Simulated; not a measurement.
**Relaxation of CaS**

These are results of DFT PBEsol, scalar-relativistic, plane waves, PAW, not measurements. (420 eV cutoff, 8×8×6 k-mesh, Gaussian smearing of 0.02 eV, no spin polarisation)

What was changed: biaxial strain in the a-b plane, c and atoms relaxed: -2.0 %.

Command:

```bash
dft run input.yaml --threads 1 --pin off --max-ram 1331MiB --backend cpu --events-out ev --progress --plain --runs-dir out
```

Input:

```yaml
crystal:
  lattice:
    - [2.7602513919, 2.7602513919, 0.0]
    - [-2.7602513919, 2.7602513919, 0.0]
    - [0.0, 0.0, 5.7007640993]
  atoms:
    - { symbol: Ca, position: [0.0, 0.0, 0.0] }
    - { symbol: Ca, position: [0.5, 0.5, 0.5] }
    - { symbol: S, position: [0.5, 0.5, 0.0] }
    - { symbol: S, position: [0.0, 0.0, 0.5] }
basis:
  ecutwfc: 420
kpoints:
  mp_grid: { grid: [8, 8, 6] }
hamiltonian:
  xc: pbesol
scf:
  occupations: { method: gaussian, width: 0.02 }
output:
  forces: true
  stress: true
  eigenvalues: true
relax:
  adjacent_minimum: "off"
  f_tol: 0.008
  max_steps: 40
  cell: { stress_tol: 0.015, fix: [a, b, gamma] }
```

F is the free energy. Steps run on the plane waves of an earlier cell, but the last one, and at times one on the way, on a freshly chosen basis, so a repeated geometry can differ a little in energy. The held parts of the cell keep their stress, so P needn't end at zero.

Steps:

```csv
step,F − F(1) (eV),largest force component (eV/Å),V (Å³/atom),P (GPa)
1,0.0000,0.000,21.717,2.03
2,-0.0008,0.000,21.560,2.47
3,-0.0010,0.000,21.607,2.34
4,-0.0010,0.000,21.607,2.34
```

Relaxed structure:

```xyz
4
Lattice="2.7603 2.7603 0.0000 -2.7603 2.7603 0.0000 0.0000 0.0000 5.6718" Properties=species:S:1:pos:R:3 pbc="T T T"
Ca    0.0000    0.0000    0.0000
Ca    0.0000    2.7603    2.8359
S     0.0000    2.7603    0.0000
S     0.0000    0.0000    2.8359
```

The structure is tetragonal, space group I4/mmm (No. 139). The conventional cell has a = 3.904 Å, b = 3.904 Å, c = 5.672 Å, α = 90.00°, β = 90.00°, γ = 90.00°. Ca (site symmetry 4/mmm) has 6 S at 2.76 to 2.84 Å as nearest neighbours. S (site symmetry 4/mmm) has 6 Ca at 2.76 to 2.84 Å as nearest neighbours.

The run converged. The run took roughly 40 core-seconds.